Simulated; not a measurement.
**C under strains and displacements**

Computed with DFT PBE, scalar-relativistic, plane waves, PAW.

Settings: cutoff 420 eV, Γ-centred mesh 14×14×14 on the computed 2-atom cell, Gaussian smearing of 0.02 eV; no spin polarisation.

Reference cell:

```
CELL_PARAMETERS angstrom
0.00000 2.12700 3.34800
1.22800 0.00000 3.34800
1.22800 2.12700 0.00000
ATOMIC_POSITIONS crystal
C 0.16667 0.83333 0.16667
C 0.83333 0.16667 0.83333
```

Each variant moves atoms of this cell by the vectors given, if any (Å), and then applies a symmetric strain (tensor components, Cartesian axes). The reference cell isn't relaxed at this level. Energies are per atom at zero smearing, counted from the lowest variant. Pressure is positive in compression.

1. strain (xx yy zz yz xz xy, %) 8.55 -3.02 3.41 0.00 0.00 0.00; moves: C1 (0.000, -0.100, 0.000); C2 (0.000, 0.100, 0.000)
2. strain (xx yy zz yz xz xy, %) 1.91 1.65 1.03 0.26 0.06 -0.36; moves: C1 (-0.011, 0.006, 0.027); C2 (0.011, -0.006, -0.027)
3. strain (xx yy zz yz xz xy, %) 4.94 5.88 3.91 0.00 0.00 0.00; moves: C1 (0.000, -0.100, 0.000); C2 (0.000, 0.100, 0.000)
4. strain (xx yy zz yz xz xy, %) 1.12 2.27 0.43 0.00 0.00 0.00; moves: C1 (0.000, 0.030, 0.000); C2 (0.000, -0.030, 0.000)
5. no strain; moves: C2 (0.000, 0.000, 0.090)
6. strain (xx yy zz yz xz xy, %) -1.61 -4.06 -2.57 0.00 0.00 -2.00; moves: C1 (-0.015, 0.026, 0.000); C2 (0.015, -0.026, 0.000)
7. strain (xx yy zz yz xz xy, %) 4.49 3.80 2.64 0.00 0.00 0.00; moves: C1 (0.000, -0.030, 0.000); C2 (0.000, 0.030, 0.000)
8. strain (xx yy zz yz xz xy, %) 1.99 0.71 2.43 0.57 -0.15 0.78; moves: C1 (-0.011, -0.023, -0.016); C2 (0.011, 0.023, 0.016)

**Question.** Order the variants by energy, lowest first.

**Answer.** 2 (0.0 meV/atom), 5 (4.2 meV/atom), 8 (17.6 meV/atom), 4 (26.7 meV/atom), 7 (93.8 meV/atom), 6 (118.5 meV/atom), 3 (565.4 meV/atom), 1 (885.5 meV/atom).

**Question.** Order them by pressure, highest first.

**Answer.** 6 (34.25 GPa), 1 (23.90 GPa), 5 (4.08 GPa), 8 (-4.54 GPa), 4 (-6.88 GPa), 2 (-9.41 GPa), 3 (-14.34 GPa), 7 (-22.48 GPa).

Each cell of C holds layers, and where no dispersion correction was added their binding is poorly described. Some atoms are far too close here, so the PAW spheres overlap strongly and the numbers are rough. The smearing is narrow for a metal on this mesh.

This form isn't the element's structure at ambient conditions.

Time and hardware: 8 timed runs behind this (PBE single point; inputs of 2 atoms) took 7.2 to 29 s of wall time each (median 13 s), on one thread (processor not recorded). Launch command: `dft run input.yaml --threads 1 --pin off --max-ram 1331MiB --backend cpu --events-out ev --progress --plain --runs-dir out`. The program was a development build.
